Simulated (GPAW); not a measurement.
Write an ASE script for GPAW 26.7.0 that does the following.

| Item | Value |
| --- | --- |
| Task | band structure |
| Functional | RPBE |
| Potentials or basis | the program's PAW data sets (release 1.2.1) made for this functional |
| Cutoff | 800 eV |
| Basis | pw |
| k mesh | 5 × 5 × 5 |
| Occupations | fermi-dirac, width 0.05 eV |
| Spin | no spin polarisation |
| Maxiter | 150 |
| Band path | GXMGRX,MR |
| Band points | 100 |

The system is Cu2O (Cuprite).

```xyz
6
Lattice="4.2600 0.0000 0.0000 0.0000 4.2600 0.0000 0.0000 0.0000 4.2600" Properties=species:S:1:pos:R:3 pbc="T T T"
Cu    3.1950    1.0650    3.1950
Cu    3.1950    3.1950    1.0650
Cu    1.0650    3.1950    3.1950
Cu    1.0650    1.0650    1.0650
O     2.1300    2.1300    2.1300
O     0.0000    0.0000    0.0000
```

These files were run (other wordings do the same):

run.py

```python
from ase import Atoms
from ase.dft.bandgap import bandgap
from ase.io import write
from ase.units import GPa
from gpaw import GPAW, PW

atoms = Atoms(['Cu', 'Cu', 'Cu', 'Cu', 'O', 'O'],
              cell=[[4.26, 0.0, 0.0],
                    [0.0, 4.26, 0.0],
                    [0.0, 0.0, 4.26]],
              scaled_positions=[[0.75, 0.25, 0.75],
                                [0.75, 0.75, 0.25],
                                [0.25, 0.75, 0.75],
                                [0.25, 0.25, 0.25],
                                [0.5, 0.5, 0.5],
                                [0.0, 0.0, 0.0]],
              pbc=True)

calc = GPAW(mode=PW(800),
            xc='RPBE',
            kpts={'size': (5, 5, 5), 'gamma': True},
            occupations={'name': 'fermi-dirac', 'width': 0.05},
            nbands=51,
            convergence={'density': 1e-05, 'energy': 1e-05},
            maxiter=150,
            txt='gpaw.txt')
atoms.calc = calc
energy = atoms.get_potential_energy()
forces = atoms.get_forces()
stress = atoms.get_stress()
calc.write('gs.gpw')
write('result.traj', atoms)
print(f'Energy: {energy:.6f} eV')
print('Forces (eV/A):')
print(forces.round(4))
print('Stress (GPa):', (stress / GPa).round(3))
print('Fermi level:', round(calc.get_fermi_level(), 4), 'eV')
print(f'Gap: {bandgap(calc)[0]:.4f} eV, direct: {bandgap(calc, direct=True)[0]:.4f} eV')

path = atoms.cell.bandpath('GXMGRX,MR', npoints=100, eps=1e-4)
bs_calc = calc.fixed_density(kpts=path, symmetry='off', nbands=72,
                             convergence={'bands': 'CBM+6.0', 'eigenstates': 1e-6}, txt='bands.txt')
bs = bs_calc.band_structure()
bs.write('bs.json')
print(f'Gap on the path: {bandgap(bs_calc)[0]:.4f} eV')
```

Potentials or basis: the program's PAW data sets (release 1.2.1) made for this functional, pw.

Command:

```sh
$ OMP_NUM_THREADS=1 python run.py
```

It gave:

```json
{"Pressure": "10.2 GPa", "Band gap on the k mesh": "0.55 eV, direct", "Band gap along the path": "0.55 eV, direct"}
```

Caveat: with these Cu and Au data sets, volumes or pressures lay over 1.5 % or 2 GPa off other programs in two to four cells of ten.

Run time: 4.7 min on 1 thread of Arm Neoverse V2 (shared host), peak memory 0.83 GiB.
